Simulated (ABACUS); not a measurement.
# Pb (Fm-3m) in ABACUS: notebook, part 2 of 2

ABACUS 3.10.1.

## Step 4: Relaxation of cell and atoms, revPBE

INPUT

```
INPUT_PARAMETERS
suffix              Pb
calculation         cell-relax
basis_type          pw
pseudo_dir          ./
symmetry            1
dft_functional      revpbe
ecutwfc             40
pseudo_rcut         10
nspin               1
nbands              11
ks_solver           dav
smearing_method     fd
smearing_sigma      0.00367493
scf_thr             1e-08
scf_nmax            100
mixing_type         broyden
mixing_beta         0.7
cal_force           1
cal_stress          1
ecutrho             320
relax_nmax          60
force_thr_ev        0.02
relax_method        cg
out_stru            1
stress_thr          1
kpar                4
```

STRU

```
ATOMIC_SPECIES
Pb 207.2000 pb_pbe_v1.uspp.F.UPF

LATTICE_CONSTANT
6.6144323282

LATTICE_VECTORS
0.0000000000 0.7071067812 0.7071067812
0.7071067812 0.0000000000 0.7071067812
0.7071067812 0.7071067812 0.0000000000

ATOMIC_POSITIONS
Cartesian

Pb
0.0
1
0.0000000000 0.0000000000 0.0000000000 1 1 1
```

KPT

```
K_POINTS
0
Gamma
7 7 7 0 0 0
```

Potentials or basis: GBRV ultrasoft 1.5 PBE, plane waves.

On the command line:

```sh
$ OMP_NUM_THREADS=1 mpirun -np 4 abacus > log
```

running log:

```text
ABACUS v3.10.1

               Atomic-orbital Based Ab-initio Computation at UStc

 ------------------------------------------------------------------------------------

 READING GENERAL INFORMATION
                           global_out_dir = OUT.Pb/
                           global_in_card = INPUT
                               pseudo_dir = ./
                              orbital_dir =
                                    DSIZE = 4
                                    GSIZE = 1

 READING UNITCELL INFORMATION
                                    ntype = 1
                  lattice constant (Bohr) = 6.61443
              lattice constant (Angstrom) = 3.50021

 READING ATOM TYPE 1
                               atom label = Pb
                      L=0, number of zeta = 1
                      L=1, number of zeta = 1
                      L=2, number of zeta = 1
             number of atom for this type = 1

                        TOTAL ATOM NUMBER = 1
CARTESIAN COORDINATES ( UNIT =       6.614432328200 Bohr ).
    atom                   x                   y                   z     mag                  vx                  vy                  vz
tauc_Pb1            0.0000000000        0.0000000000        0.0000000000  0.0000        0.0000000000        0.0000000000        0.0000000000

                          Volume (Bohr^3) = 204.627
                             Volume (A^3) = 30.3225

[... 402 lines left out ...]
    atom                   x                   y                   z     mag                  vx                  vy                  vz
tauc_Pb1            0.0000000000        0.0000000000        0.0000000000  0.0000        0.0000000000        0.0000000000        0.0000000000

                          Volume (Bohr^3) = 223.122343
                             Volume (A^3) = 33.063280
[... 10 lines left out ...]
 -------------------------------------------
 STEP OF RELAXATION : 3
 -------------------------------------------

[... set-up of the moved cell ...]

 PW ALGORITHM --------------- ION=   3  ELEC=   1--------------------------------
 Notice: Threshold on eigenvalues was too large.
 hsover_error=0.140000 > DRHO=0.000023
 Origin diag ethr = 0.010000
 New diag ethr = 0.000000

 Density error is 0.000019023798
                          Error Threshold = 0.000000160893
----------------------------------------------------------
     Energy           Rydberg                 eV
----------------------------------------------------------
 E_KohnSham     -164.2136280541      -2234.2410307889
 E_Harris       -164.2091052974      -2234.1794955266
 E_Fermi        0.7375188553         10.0344588140
----------------------------------------------------------

[... 2 further cycles ...]
 PW ALGORITHM --------------- ION=   3  ELEC=   4--------------------------------

 Density error is 0.000000002306
                          Error Threshold = 0.000000000390
----------------------------------------------------------
     Energy           Rydberg                 eV
----------------------------------------------------------
 E_KohnSham     -164.2136356198      -2234.2411337244
 E_KS(sigma->0) -164.2135244580      -2234.2396212905
 E_Harris       -164.2135926760      -2234.2405494450
 E_band         -3.5397896380        -48.1613087986
 E_one_elec     -35.2074208316       -479.0215351933
 E_Hartree      27.7520281405        377.5857137665
 E_xc           -63.4222761493       -862.9043357604
 E_Ewald        -93.3357444557       -1269.8979516694
 E_entropy(-TS) -0.0002223236        -0.0030248678
 E_descf        0.0000000000         0.0000000000
[... 92 lines left out ...]
 Largest gradient in stress is 0.068191 kbar.
 Threshold is 1.000000 kbar.

 Relaxation is converged!

 --------------------------------------------
 !FINAL_ETOT_IS -2234.2411337244170682 eV
 --------------------------------------------
```

stdout:

```text
ABACUS v3.10.1

               Atomic-orbital Based Ab-initio Computation at UStc

 dft_functional readin is: revpbe
 dft_functional in pseudopot file is: PBE
 Please make sure this is what you need

[... 71 lines left out ...]
 TOTAL-STRESS (KBAR)
----------------------------------------------------------------
         0.0681911009         0.0000000000         0.0000000000
        -0.0000000000         0.0681911009         0.0000000000
         0.0000000000         0.0000000000         0.0681911009
----------------------------------------------------------------
 TOTAL-PRESSURE: 0.068191 KBAR

 ETOT DIFF (eV)       : -0.001631
 LARGEST GRAD (eV/A)  : 0.000000
```

Hardware: 4 MPI ranks of Intel Xeon Platinum 8488C (Sapphire Rapids), shared host.

Results:

```
Free energy                            : -2234.2411 eV
Relaxed volume                         : 33.06 Å³/atom
Relaxed cell                           : a = 3.603 Å, b = 3.603 Å, c = 3.603 Å, α = 60.00°, β = 60.00°, γ = 60.00°
Space group after relaxing (to 0.05 Å) : Fm-3m (No. 225)
Energy gained by relaxing              : 30.9 meV/atom
Ionic steps                            : 3
Pressure after relaxing                : 0.0 GPa
Band gap on the k mesh                 : none (metal or under the smearing width)
```

The path:
```csv
step,energy change (eV),largest force (eV/Å),pressure (GPa),volume (Å³)
1,0.0000,0.0000,3.85,30.32
2,-0.0293,0.0000,-0.75,33.76
3,-0.0309,0.0000,0.01,33.06
```

Final structure:
```cif
data_structure
_symmetry_space_group_name_H-M 'P 1'
_symmetry_Int_Tables_number 1
_cell_length_a 3.6026
_cell_length_b 3.6026
_cell_length_c 3.6026
_cell_angle_alpha 60.000
_cell_angle_beta 60.000
_cell_angle_gamma 60.000
_cell_volume 33.06
loop_
_atom_site_label
_atom_site_type_symbol
_atom_site_fract_x
_atom_site_fract_y
_atom_site_fract_z
_atom_site_occupancy
Pb1 Pb 0.00000 0.00000 0.00000 1
```

Caveat: the potentials were made for another functional, which shifts forces and pressure.
